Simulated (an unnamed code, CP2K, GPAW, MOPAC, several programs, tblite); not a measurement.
# Mg2Si from cheap methods to r2SCAN, part 2 of 2

Aim: run Mg2Si through methods of unlike cost and see what each gets.

Several programs; a static lattice, no spin polarisation. The steps go on from the part before.

### Step 6. GLLB-SC (model potential, GPAW 26.7.0)

GLLB-SC adds a derivative discontinuity to the Kohn-Sham gap; it has no energy to relax with.

The input, run.py:

```python
import json
from ase import Atoms
from gpaw import GPAW, PW, FermiDirac

atoms = Atoms(['Mg', 'Mg', 'Si'],
              cell=[[0.0, 3.16897055, 3.16897055], [3.16897055, 0.0, 3.16897055], [3.16897055, 3.16897055, 0.0]],
              scaled_positions=[[0.25, 0.25, 0.25], [0.75, 0.75, 0.75], [0.0, 0.0, 0.0]],
              pbc=True)
calc = GPAW(mode=PW(400), xc='GLLBSC', kpts={'size': (4, 4, 4), 'gamma': True},
            occupations=FermiDirac(0.02), maxiter=100, legacy_gpaw=True, txt='gpaw.txt')
atoms.calc = calc
res = {'energy': atoms.get_potential_energy(force_consistent=True)}
res['electrons'] = calc.get_number_of_electrons()
res['k'] = calc.get_ibz_k_points().tolist()
res['levels'] = [calc.get_eigenvalues(kpt=i).tolist() for i in range(len(res['k']))]
points = [[0.0, 0.0, 0.0], [0.5, 0.0, 0.5], [0.625, 0.25, 0.625], [0.375, 0.375, 0.75], [0.5, 0.5, 0.5], [0.5, 0.25, 0.75], [0.0, 0.5, 0.5]]
bands = calc.fixed_density(kpts=points, symmetry='off', nbands=round(res['electrons']) // 2 + 6, convergence={'bands': -2}, txt='bands.txt')
res['points'] = [bands.get_eigenvalues(kpt=i).tolist() for i in range(len(points))]
homo, lumo = bands.get_homo_lumo()
potential = calc.hamiltonian.xc.response.calculate_discontinuity_potential(homo, lumo)
res['discontinuity'] = bands.hamiltonian.xc.response.calculate_discontinuity(potential)
json.dump(res, open('results.json', 'w'))
print('free energy (eV):', round(res['energy'], 5))
```

Launch:

```
$ python run.py
```

What it wrote, shortened:

```text
[...]
  mode: {ecut: 400.0,
[...]
    cutoffs:
[...]
  Cutoff energy: 400.000 eV
[...]
  Total Charge: 0.000000
[...]
Number of atoms: 3
[...]
Number of bands in calculation: 19
Number of valence electrons: 24
[...]
iter:   1   -11.161493
[...]
iter:  18    -9.774811c  -8.39c -4.43c
Converged after 18 iterations.
Dipole moment: (-0.000000, -0.000000, -0.000000) |e|*Ang
Energy contributions relative to reference atoms: (reference = -18745.488075)
Kinetic:        +25.098272
Potential:      -18.600032
External:        +0.000000
XC:             -16.168839
Entropy (-ST):   -0.000002
Local:           -0.104211
SIC:             +0.000000
--------------------------
Free energy:     -9.774812
Extrapolated:    -9.774811
GLLBSC response reference energy: 3.86327 eV (from HOMO)
[...]
 Kpt  Band  Eigenvalues  Occupancy
  0    10      3.86379    1.99991
  0    11      3.86379    1.99991
  0    12      6.27152    0.00000
  0    13      6.71029    0.00000
  1    10      2.66189    2.00000
  1    11      2.66190    2.00000
  1    12      5.53010    0.00000
  1    13      5.86793    0.00000
Fermi level: 4.06474
Gap: 0.402 eV
Transition (v -> c):
  (s=0, k=0, n=11, [0.00, 0.00, 0.00]) -> (s=0, k=5, n=12, [0.50, 0.50, 0.00])
Direct/indirect transitions are different
Direct gap: 2.288 eV
Transition at: (s=0, k=5, n=11, [0.50, 0.50, 0.00])
free energy (eV): -9.77481
```

Kohn-Sham gap 0.40 eV; with the derivative discontinuity of 0.24 eV the gap is 0.64 eV.

### Step 7. PBE (plane waves, the unnamed code)

The input, input.yaml:

```yaml
crystal:
  lattice:
    - [0.0, 3.1689705496, 3.1689705496]
    - [3.1689705496, 0.0, 3.1689705496]
    - [3.1689705496, 3.1689705496, 0.0]
  atoms:
    - { symbol: Mg, position: [0.25, 0.25, 0.25] }
    - { symbol: Mg, position: [0.75, 0.75, 0.75] }
    - { symbol: Si, position: [0.0, 0.0, 0.0] }
kpoints:
  mp_grid: { grid: [8, 8, 8] }
  band_path:
    path:
      - [0.0, 0.0, 0.0]
      - [0.5, 0.0, 0.5]
      - [0.625, 0.25, 0.625]
      - [0.375, 0.375, 0.75]
      - [0.5, 0.5, 0.5]
      - [0.5, 0.25, 0.75]
      - [0.0, 0.5, 0.5]
    npoints: 1
hamiltonian:
  xc: pbe
scf:
  occupations: { method: fixed }
  n_extra_bands: 4
output:
  forces: true
  stress: true
  eigenvalues: true
```

Launch:

```
$ dft run input.yaml --threads 2 --pin off --max-ram 3686MiB --backend cpu --events-out ev --progress --plain --runs-dir out
```

What it wrote, shortened:

```text
Warning: RAYON_NUM_THREADS=2 ignored (pool sized by the plan → 2); use --threads N
scf.n_extra_bands = 4 over 12 filled bands (N_el = 24.0): the run solves 16 bands
[...]
Pseudopotentials: kind: paw
Pseudopotential: Mg, paw, valence charge 10, recommended cutoff 420 eV (normal), Mg.paw
Pseudopotential: Si, paw, valence charge 4, recommended cutoff 420 eV (normal), Si.paw
Functional definition: PBE
[...]
Crystal: 3 atoms, lattice volume = 63.648 Å³
Basis set: ecut = 420 eV, 1243 PW (Γ), exchange–correlation on 60×60×60 points (8 copies of the dense FFT grid, shifted against one another)
Bands: 16, of which v1, the nominal top of the filled ones, is band 12 counted from 1 (11 counted from 0)
Symmetry: 48 space group operations
Space group: Fm-3m (ITA 225), of the structure as read, at distance tolerance 4.0e-5 Å
k-points: 29 of 512
[...]
SCF iter   6: F=-4483.888154 eV  HF=-4483.888154 eV  |F-HF|=5.10e-10  |Δ(HF+E_count)|=   7.96e-9  Δρ=7.78e-7  dr2=7.82e-10  ethr=7.44e-11  ⟨swp⟩=3.9  Hψ=1907  notcnv=0
[...]
NSCF: frozen V_eff on 7 k-points
SCF converged after 6 iterations
Free energy (F): -4483.888154 eV
[...]
E sigma→0 (E₀):  -4483.888154 eV
Fermi energy:    5.936111 eV
[...]
--- Forces (eV/Å), atoms counted from 1 ---
  atom   1  Mg    -0.00000000     0.00000000     0.00000000
  atom   2  Mg    -0.00000000     0.00000000     0.00000000
  atom   3  Si    -0.00000000     0.00000000     0.00000000
[...]
--- Stress (GPa, compression-positive) ---
        0.698813      -0.000000      -0.000000
        0.000000       0.698813      -0.000000
        0.000000      -0.000000       0.698813
  P = ⅓ Tr σ = 0.6988 GPa (6.988 kbar)
--- Band table (eV; the first three rows and the last of 29) ---
  k-point 0: bands = ["-69.9558", "-69.9526", "-36.7154", "-36.7154", "-36.7154", "-36.7005", "-36.7005", "-36.7005", "-3.1990", "5.9361", "5.9361", "5.9361", "7.8509", "8.5203", "8.5203", "8.5203"]
[...]
```

Wall time 1.8 s (2 threads of Arm Neoverse N1, shared host); peak memory 0.29 GiB.

Gap 0.20 eV; pressure 0.7 GPa.

An earlier relaxation at this level, not shown, gives 21.48 Å³ an atom.

Further single points at scaled volumes (its own cell, shape and fractional coordinates held; logs not shown):

```csv
volume (Å³/atom),"energy (meV/atom, from the lowest)"
20.19,14.5
20.83,3.4
21.48,0.0
22.12,3.1
22.77,11.9
```

A third-order Birch-Murnaghan fit gives V₀ = 21.48 Å³ an atom and B₀ = 54 GPa, with shape and fractional coordinates held.

### Step 8. r2SCAN (plane waves, the unnamed code)

input.yaml: that of step 7 with these lines changed.

```diff
@@ -22,3 +22,3 @@
 hamiltonian:
-  xc: pbe
+  xc: r2scan
 scf:
```

Launch:

```
$ dft run input.yaml --threads 2 --pin off --max-ram 3686MiB --backend cpu --events-out ev --progress --plain --runs-dir out
```

What it wrote, shortened:

```text
Warning: RAYON_NUM_THREADS=2 ignored (pool sized by the plan → 2); use --threads N
scf.n_extra_bands = 4 over 12 filled bands (N_el = 24.0): the run solves 16 bands
[...]
[... 1 set-up line as earlier in the session ...]
Pseudopotential: Mg, paw, valence charge 10, recommended cutoff 500 eV (meta_gga), Mg.paw
Pseudopotential: Si, paw, valence charge 4, recommended cutoff 500 eV (meta_gga), Si.paw
Functional definition: r2SCAN
[...]
Crystal: 3 atoms, lattice volume = 63.648 Å³
Basis set: ecut = 500 eV, 1639 PW (Γ), exchange–correlation on 144×144×144 points (64 copies of the dense FFT grid, shifted against one another)
Bands: 16, of which v1, the nominal top of the filled ones, is band 12 counted from 1 (11 counted from 0)
[... 2 set-up lines as earlier in the session ...]
k-points: 29 of 512
[...]
SCF iter   6: F=-4492.488163 eV  HF=-4492.488163 eV  |F-HF|=6.67e-10  |Δ(HF+E_count)|=   5.58e-8  Δρ=9.43e-7  dr2=1.09e-9  dr2_τ=1.94e-11  ethr=6.26e-11  ⟨swp⟩=4.0  Hψ=2022  notcnv=0
[...]
NSCF: frozen V_eff on 7 k-points
SCF converged after 6 iterations
Free energy (F): -4492.488163 eV
[...]
E sigma→0 (E₀):  -4492.488163 eV
Fermi energy:    5.862898 eV
[...]
--- Forces (eV/Å), atoms counted from 1 ---
  atom   1  Mg     0.00000000     0.00000000    -0.00000000
  atom   2  Mg     0.00000000    -0.00000000    -0.00000000
  atom   3  Si    -0.00000000    -0.00000000    -0.00000000
[...]
--- Stress (GPa, compression-positive) ---
        0.001208      -0.000000       0.000000
       -0.000000       0.001208      -0.000000
       -0.000000       0.000000       0.001208
  P = ⅓ Tr σ = 0.0012 GPa (0.012 kbar)
--- Band table (eV; the first three rows and the last of 29) ---
  k-point 0: bands = ["-72.9633", "-72.9601", "-38.0696", "-38.0696", "-38.0696", "-38.0540", "-38.0540", "-38.0540", "-3.6801", "5.8629", "5.8629", "5.8629", "8.3662", "8.7127", "8.7127", "8.7127"]
[...]
```

It took 5.4 s on 2 threads of Arm Neoverse N1, shared host; peak memory 0.5 GiB.

Gap 0.45 eV; pressure 0.0 GPa.

An earlier relaxation at this level, not shown, gives 21.22 Å³ an atom.

Further single points at scaled volumes (its own cell, shape and fractional coordinates held; logs not shown):

```csv
volume (Å³/atom),"energy (meV/atom, from the lowest)"
19.94,15.4
20.58,3.6
21.22,0.0
21.85,3.3
22.49,12.6
```

A third-order Birch-Murnaghan fit gives V₀ = 21.21 Å³ an atom and B₀ = 58 GPa, with shape and fractional coordinates held.

### Step 9. GFN2-xTB (tblite): no result

The input, run.py:

```python
import json
from ase import Atoms
from ase.build import make_supercell
from ase.units import Bohr, GPa, Hartree
from tblite.interface import Calculator

atoms = Atoms(['Mg', 'Mg', 'Si'],
              cell=[[0.0, 3.16897055, 3.16897055], [3.16897055, 0.0, 3.16897055], [3.16897055, 3.16897055, 0.0]],
              scaled_positions=[[0.25, 0.25, 0.25], [0.75, 0.75, 0.75], [0.0, 0.0, 0.0]],
              pbc=True)
cluster = make_supercell(atoms, [[-2, 2, 2], [2, -2, 2], [2, 2, -2]])
calc = Calculator('GFN2-xTB', cluster.numbers, cluster.positions / Bohr, lattice=cluster.cell[:] / Bohr, periodic=cluster.pbc)
calc.set('temperature', 0.02 / Hartree)
calc.set('max-iter', 150)
res = calc.singlepoint()
levels = res.get('orbital-energies') * Hartree
nv = round(res.get('orbital-occupations').sum() / 2)
cells = len(cluster) // len(atoms)
out = {'energy_per_cell': res.get('energy') * Hartree / cells, 'homo': levels[nv - 1], 'lumo': levels[nv],
       'stress': (-res.get('virial') * Hartree / cluster.get_volume() / GPa).tolist(), 'charges': res.get('charges')[:len(atoms)].tolist(), 'electrons': 2 * nv / cells}
json.dump(out, open('results.json', 'w'))
for key, value in out.items():
    print(key, value)
```

Launch:

```
$ python run.py
```

What it wrote:

```text
[... start of the log left out ...]
    123     -86.65081291066   4.0796241E-02   6.8149729E-02
    124     -86.61339515048   3.7417760E-02   7.0418297E-02
    125     -86.59615608994   1.7239061E-02   7.1516375E-02
    126     -86.59409923412   2.0568558E-03   7.1651370E-02
    127     -86.59962107772  -5.5218436E-03   7.1263706E-02
    128     -86.60700466458  -7.3835869E-03   7.0716918E-02
    129     -86.61135577821  -4.3511136E-03   7.0371241E-02
    130     -86.59964785845   1.1707920E-02   7.1117549E-02
    131     -86.58741994555   1.2227913E-02   7.1907591E-02
    132     -86.59081919272  -3.3992472E-03   7.1683605E-02
    133     -86.60110696769  -1.0287775E-02   7.0955462E-02
    134     -86.60461186342  -3.5048957E-03   7.0586425E-02
    135     -86.60388002268   7.3184074E-04   7.0608319E-02
    136     -86.60751066762  -3.6306449E-03   7.0344011E-02
    137     -86.62131746972  -1.3806802E-02   6.9337548E-02
    138     -86.62671119094  -5.3937212E-03   6.8930739E-02
    139     -86.62439440758   2.3167834E-03   6.9078205E-02
    140     -86.62330065346   1.0937541E-03   6.9111701E-02
    141     -86.61952462707   3.7760264E-03   6.9289641E-02
    142     -86.61418259902   5.3420281E-03   6.9550376E-02
    143     -86.61415783928   2.4759739E-05   6.9551884E-02
    144     -86.61413876266   1.9076619E-05   6.9549312E-02
    145     -86.59980858186   1.4330181E-02   7.0404330E-02
    146     -86.56595476633   3.3853816E-02   7.2579705E-02
    147     -86.53170326939   3.4251497E-02   7.4854217E-02
    148     -86.52359889540   8.1043740E-03   7.5443001E-02
    149     -86.52434998532  -7.5108991E-04   7.5413212E-02
    150     -86.52581904504  -1.4690597E-03   7.5247719E-02
------------------------------------------------------------

tblite.exceptions.TBLiteRuntimeError: SCF not converged in 150 cycles
```

The run did not converge.

### Step 10. The ladder

Run the same way but not shown above: PM7, PBE/DZVP, coarse PBE.

Gap and time are those of the single point on the reference cell; the volume comes from each method's relaxation, or else from its energy curve; the modulus is at fixed shape. Times are rough (shared host). GLLB-SC's gap includes its derivative discontinuity.

```csv
method,kind,gap (eV),volume (Å³/atom),B₀ (GPa),atoms computed,CPU time
PM6,semi-empirical,2.21,–,–,96,–
PM7,semi-empirical,5.55,–,–,96,–
GFN1-xTB (tblite),tight binding,0.00,–,–,96,–
PBE/DZVP,small basis,0.31,–,–,3,–
PBE/single-zeta,small basis,0.50,–,–,3,–
PBE/SZV,small basis,0.00,–,–,3,–
coarse PBE,low cutoff and mesh,0.16,–,–,3,1.1 s
GLLB-SC,model potential,0.64,–,–,3,–
PBE,plane waves,0.20,21.48,54,3,3.4 s
r2SCAN,plane waves,0.45,21.22,58,3,10 s
```

### Step 11. Outcome

This closing draws on all 2 parts.

```
                                      quantity                                       value
                                        r2SCAN       gap 0.45 eV, 21.22 Å³/atom, B₀ 58 GPa
gap: nearest and farthest of the other methods  PBE/single-zeta (+0.05 eV), PM7 (+5.11 eV)
```

In words: Among the 8 methods compared for the gap (full PBE left aside), PBE/single-zeta is nearest to r2SCAN and PM7 farthest. A minimal basis or a coarse cutoff and mesh shifts results by its own error, so closeness to r2SCAN can be chance. Cluster runs see only the k-points that fold onto the zone centre, so their gaps can miss the band edges. GLLB-SC is compared with its derivative discontinuity added. No volume is given for PM6, PM7, GFN1-xTB (tblite), PBE/DZVP, PBE/single-zeta, PBE/SZV, coarse PBE, which can hide a larger miss. Overlaps count as a gap of zero in the misses; they are PBE/SZV -1.63 eV. GFN1-xTB (tblite), PBE/SZV disagree with r2SCAN even on whether there is a gap. r2SCAN is a yardstick, not the truth: it usually gives gaps below the measured ones.
